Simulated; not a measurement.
## Charge transition levels of the Cu on the Si site in ZrSiO$_{4}$, term by term

Level of theory: DFT PBE, scalar-relativistic, plane waves, PAW. Run with 420 eV cutoff, 2×2×2 k-mesh, shifted by half a step, Gaussian smearing of 0.01 eV, collinear spin.

Host crystal, relaxed:

```
Zr Si O
1.0
    -3.33876    3.33876    3.01174
     3.33876   -3.33876    3.01174
     3.33876    3.33876   -3.01174
Zr Si O
2 2 8
Cartesian
  0.0000 0.0000 0.0000
  0.0000 3.3388 1.5059
  0.0000 0.0000 3.0117
  3.3388 0.0000 1.5059
  3.3388 2.1117 -1.0862
  4.5658 0.0000 0.4196
  2.1117 0.0000 0.4196
  0.0000 1.2271 1.9255
  2.1117 3.3388 1.0862
  3.3388 1.2271 2.5921
  3.3388 -1.2271 2.5921
  1.2271 0.0000 4.0980
```

The Cu on the Si site was set at (0.500, 0.500, 0.000) of the host cell, in a supercell of 48 sites (537 Å³), relaxed at fixed cell in each charge q. The host's Kohn–Sham gap is 4.59 eV and its static dielectric constant 13.6 (mean). For each charge: the supercell's free energy over the neutral one with q electrons exchanged at the valence band top, F(q) − F(0) + qE_v; the image-charge term; and the term that aligns the potential far from the defect with the host's.

```csv
q,F(q) − F(0) + qE_v (eV),image charge (eV),alignment (eV)
+1,-0.137,0.189,-0.011
0,0.000,0.000,0.000
-1,0.540,0.189,-0.191
```

Question: Add the terms and find the levels between neighbouring charges, ε(q/q′) = [A(q′) − A(q)]/(q − q′), with and without the two corrections.

Answer: A(q): 0.041 eV for +1, 0.000 eV for 0, 0.538 eV for -1.
```tsv
level	corrected (eV over E_v)	uncorrected (eV)
(+1/0)	-0.04	0.14
(0/-1)	0.54	0.54
```

As a check, a point charge in a simple cubic cell of this volume has q²αe²/(2εL) = 0.185 q² eV (e² = 14.40 eV Å, α = 2.837, L = 8.13 Å); the shape of the real cell and the anisotropy of ε can change it somewhat. The term grows as q², so it pushes donor levels down and acceptor levels up. The program doubts the alignment for q = +1, -1, so levels beside it are uncertain by about that term.

Question: Which of these charges is lowest with the Fermi level at the valence band top, at mid-gap and at the conduction band bottom?

Answer: The line A(q) + qE_F that lies lowest gives the charge: 0 at E_F = 0.00 eV, -1 at E_F = 2.30 eV, -1 at E_F = 4.59 eV. (+1/0) falls outside this Kohn–Sham gap, so the change of charge isn't reached within it; the real gap is usually wider and may hold a localised level, while a level that comes from a carrier in the host's bands only marks the band edge and moves with it. In charge +1 the extra carrier may sit in the host's bands, sampled away from their edge; a term of -0.04 eV would put the level beside it at that edge (it also undoes corrections that don't apply to a spread carrier) and isn't included above. Charges beyond those computed could lie lower near the band edges.

Question: The neutral defect forms at 9.82 eV with atoms taken from and returned to the elements. What are the formation energies at those three Fermi levels, and what share of sites would hold the defect at 1200 K with E_F at mid-gap, if the host still stood at that temperature?

Answer: E_f = E_f(0) + A(q) + qE_F = 9.82, 8.06, 5.77 eV. In the dilute limit the share is exp(−E_f/k_BT) = exp(−8.065/0.1034) = 1.3×10⁻³⁴, leaving out degeneracy and vibrational entropy. Both elements stand at their elemental potentials, a limit that the host or competing compounds often put out of reach. The small cell and the narrow Kohn–Sham gap leave errors of tenths of an eV or more, which change the share by orders of magnitude.

Cost: 8 of the runs behind this needed 1.4 s to 2.8 min of wall time each (median 27 s), on 1 to 4 threads of Arm Neoverse N1 or Intel Xeon at 2.6 GHz (Ice Lake), where recorded. Of these: PBE single point, 15 s on 4 threads; PBE relaxation (3 runs), 1.8 to 2.8 min each on 4 threads. Launch command of the longest: `dft run input.yaml --threads 4 --pin off --max-ram 10240MiB --backend cpu --events-out ev --progress --plain --runs-dir out`. Each time covers all that its run computed. Some machines were shared, so the times are rough. The program was a development build.
